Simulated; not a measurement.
As: the effect of target pressure

Crystal: As.

```
As
1.0
     1.82500   -5.50000    0.00000
     1.82500    5.50000    0.00000
     0.00000    0.00000    4.47000
As
4
Direct
  0.39000 0.61000 0.56000
  0.89000 0.11000 0.94000
  0.61000 0.39000 0.44000
  0.11000 0.89000 0.06000
```

This isn't the form of As at room conditions, which is rhombohedral.

Alike in all runs:

```yaml
Program: an electronic-structure code
Task: relaxation of cell and atoms
Functional: PBEsol
Potentials_or_basis: built-in PAW
Cutoff: "420 eV (not typed: the program's choice for these potentials)"
k_mesh: 8 × 8 × 6
Occupations: fermi-dirac, width 0.05 eV
Spin: no spin polarisation
```

Each run relaxes the cell or the atoms first.

| target pressure | relaxed volume (Å³/atom) |
| --- | --- |
| 0 GPa | 21.63 |
| 2 GPa | 20.53 |
| 5 GPa | ? |
| 10 GPa | 18.27 |
| 20 GPa | 16.65 |
| 30 GPa | 15.35 |

Task: What does the run with target pressure 5 GPa give?

Result: Relaxed volume 19.47 Å³/atom.

Worked out: A parabola through the other rows of the relaxed volume, of slope -0.298 Å³/atom per GPa there, gives 19.79 Å³/atom, against the run's 19.47.

Caveats: the plane-wave basis is chosen anew once the cell has moved, so the energies of steps on either side of that aren't comparable; the PAW data sets come from PBE, with cores solved anew for the run's functional, which leaves a small shift of forces and pressure; the volume moved by over 15 % (some runs).

Time and hardware: 6 timed runs behind this (PBEsol cell relaxation; inputs of 4 atoms) took 52 to 91 s of wall time each (median 66 s), on 2 threads of Arm Neoverse V2. Launch command: `dft run input.yaml --threads 2 --pin off --max-ram 5632MiB --backend cpu --events-out ev --progress --plain --runs-dir out`. The hosts were shared, and the program was a development build.
